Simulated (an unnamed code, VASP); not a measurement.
One calculation of HgSe, two programs

```
CELL_PARAMETERS angstrom
0.00000 3.03900 3.03900
3.03900 0.00000 3.03900
3.03900 3.03900 0.00000
ATOMIC_POSITIONS crystal
Hg 0.00000 0.00000 0.00000
Se 0.75000 0.75000 0.75000
```

Alike in both runs: task single point; functional PBE; k mesh 8 × 8 × 8; occupations gaussian, width 0.013 eV; no spin polarisation.

```csv
,VASP,unnamed code
version,VASP 6.6.1,unnamed code
potentials or method,"VASP PAW PBE potentials, release 64 (Hg, Se)",unnamed-code PAW
plane-wave cutoff (eV),520,420
valence electrons in the cell,18,36
```

VASP gave:

```
gap on the k mesh at the Fermi level (eV) : none
pressure (GPa)                            : 5.0
```

What did the unnamed code give for the same quantities?

gap on the k mesh at the Fermi level (eV): none; pressure (GPa): 4.7.

A gap of «none» marks a metal or a gap that the smearing closes. The two sets of potentials don't hold the same shells in valence.

Spin-orbit coupling is left out, which matters for the levels of Hg.

Run times:

- unnamed code: 2.4 s of wall time on 2 threads of an Intel Xeon at 2.5 GHz (Skylake/Cascade Lake), started by `dft run input.yaml --threads 2 --pin off --max-ram 5632MiB --backend cpu --events-out ev --progress --plain --runs-dir out`.

Each time is that of a single run on a shared host, so it is rough. A time includes anything else that the run computed. The unnamed code was a development build.
